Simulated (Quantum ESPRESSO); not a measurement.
**CaHCl under changes of volume**

One of the cells (16.958 Å³/atom); the others are scaled copies at fixed shape and fractional positions:

```xyz
6
Lattice="3.8510 0.0000 0.0000 0.0000 3.8510 0.0000 0.0000 0.0000 6.8610" Properties=species:S:1:pos:R:3 pbc="T T T"
Ca    1.9255    0.0000    5.8593
Ca    0.0000    1.9255    1.0017
Cl    1.9255    0.0000    2.0926
Cl    0.0000    1.9255    4.7684
H     1.9255    1.9255    0.0000
H     0.0000    0.0000    0.0000
```

```yaml
Program: Quantum ESPRESSO 7.5
Functional: PBEsol
Potentials_or_basis: GBRV 1.5 PBEsol
Cutoff: 612 eV
Density_cutoff: 4898 eV
k_mesh: 7 × 7 × 4
Occupations: fermi-dirac, width 0.05 eV
Spin: no spin polarisation
```

```csv
volume (Å³/atom),energy over the lowest point (meV/atom),pressure (GPa),gap on the mesh (eV)
15.941,22.87,4.9,4.05
16.280,?,?,?
16.619,7.19,2.6,4.15
16.958,2.82,1.5,4.19
17.298,0.49,0.6,4.23
17.637,0.00,-0.2,4.26
17.976,1.18,-0.9,4.29
```

**Question.** What does the run at 16.280 Å³/atom give?

**Answer.** Energy over the lowest point 13.79 meV/atom; pressure 3.7 GPa; gap on the mesh 4.10 eV.

Worked out: A Birch-Murnaghan fit of order 3 (a polynomial in V^(-2/3)) to the other rows has its minimum at 17.56 Å³/atom with B0 = V·E''(V) = 42 GPa and B' = 4.1 at fixed shape and positions, which overstates the stiffness. It gives 13.79 meV/atom at 16.280 Å³/atom, against the run's 13.79, and -dE/dV = 3.7 GPa, against 3.7. A parabola through the other rows of the gap, of slope 2.38 eV per unit of ln V (its deformation potential) there, gives 4.10 eV, against the run's 4.10.

Energies are extrapolated to zero smearing.

Caveats: an odd mesh through Γ misses points on the zone boundary, where band edges often lie.

Time and hardware: 7 timed runs behind this (PBEsol single point; inputs of 6 atoms) needed 17 to 20 s of wall time each (median 20 s), on 2 MPI ranks of Intel Xeon 6975P-C (Granite Rapids). Launch command: `OMP_NUM_THREADS=1 mpirun -n 2 pw.x -nk 2 -in pw.in > pw.out`. The hosts were shared with other jobs.
